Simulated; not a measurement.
## Random displacements in Al2O3

Method: DFT r2SCAN, scalar-relativistic, plane waves, PAW. Settings: plane waves to 500 eV, k-mesh 12×12×12 (Γ-centred), Gaussian smearing 0.05 eV. No spin polarisation. Energies are free energies at this smearing, counted from the undisturbed cell; pressure is positive in compression.

Reference structure (relaxed at this level; this form isn't the usual structure):

```
Al O
1.0
     1.50139    0.86683    5.78003
    -1.50139    0.86683    5.78003
     0.00000   -1.73366    5.78003
Al O
2 3
Direct
  0.80695 0.80695 0.80695
  0.30668 0.30668 0.30668
  0.97195 0.97195 0.97195
  0.41787 0.41787 0.41787
  0.19355 0.19355 0.19355
```

The atoms are displaced (Å, in the unstrained cell):

| atom | ux | uy | uz |
| --- | --- | --- | --- |
| Al1 | 0.063 | 0.101 | 0.047 |
| Al2 | 0.054 | 0.147 | -0.131 |
| O3 | 0.172 | 0.145 | 0.170 |
| O4 | -0.252 | -0.393 | 0.176 |
| O5 | -0.036 | 0.000 | -0.262 |

The cell is not strained.

(1) What are the energy change, the stress and the forces?

Answers

(1) ΔE = 947.1 meV/atom; stress (xx, yy, zz, yz, xz, xy; compression positive) (30.07, 41.10, 36.26, -14.49, -28.14, -13.97) GPa; gap on the mesh 2.55 eV.
```csv
atom,Fx (eV/Å),Fy,Fz
Al1,-9.03,-3.67,1.94
Al2,2.33,-1.45,1.07
O3,-2.92,-0.16,-2.56
O4,9.02,6.49,-9.82
O5,0.59,-1.21,9.38
```

Cost: 1 run of about 3.2 core-minutes, on Intel Xeon Platinum 8259CL (Skylake/Cascade Lake) (shared hosts).